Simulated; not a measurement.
**Levels of theory for MgAl2S4 (R-3m)**

All numbers come from a plane-wave code. No spin polarisation and no zero-point or thermal motion.

Structure: a 7-atom cell of MgAl2S4 (R-3m) from a materials database, at its r2SCAN+rVV10 minimum. The symmetry is R-3m (No. 166, trigonal); a = 3.685 Å, c = 36.638 Å in the conventional setting, 20.52 Å³ an atom. Mg is surrounded by 6 S at 2.53 Å; Al is surrounded by 4 S at 2.16–2.33 Å; S is surrounded by 3 Al at 2.33 Å; S is surrounded by 1 Al at 2.16 Å and 3 Mg at 2.53 Å.

Relaxed lattice by functional, symmetry kept:
```csv
functional,k mesh,a (Å),c (Å),volume (Å³/atom)
PBE-D3(BJ),8×8×8,3.672,36.392,20.23
r2SCAN+rVV10,8×8×8,3.685,36.638,20.52
```

Gaps on the r2SCAN+rVV10 cell, each the least over its mesh and the special points:
```csv
level,k mesh,gap (eV),kind,edges,least direct gap (eV),rough cost
PBE,8×8×8,2.04,indirect,Γ → L,2.12,22 core-seconds
r2SCAN,8×8×8,2.49,indirect,Γ → L,2.77,40 core-seconds
HSE06,4×4×4,2.99,indirect,Γ → L,3.19,7 core-minutes
PBE0,4×4×4,3.71,indirect,Γ → L,3.91,6 core-minutes
```
PBE: smearing of 0.02 eV; the others have fixed occupations.
Wave cutoffs: 420 eV, 500 eV (r2SCAN).
Costs come from shared machines and give only the order; PBE's includes the band path. The runs had 4 threads of Arm Neoverse V1, on a shared host.

With HSE06 the valence top lies at Γ and the conduction bottom at L, 2.99 eV higher; the smallest vertical gap, at Γ, is 3.19 eV.

r2SCAN covers 47 % of the step from PBE to HSE06, while HSE06 needs about 11 times r2SCAN's rough cost (on a coarser mesh). All these functionals give a gap of the same kind, indirect.
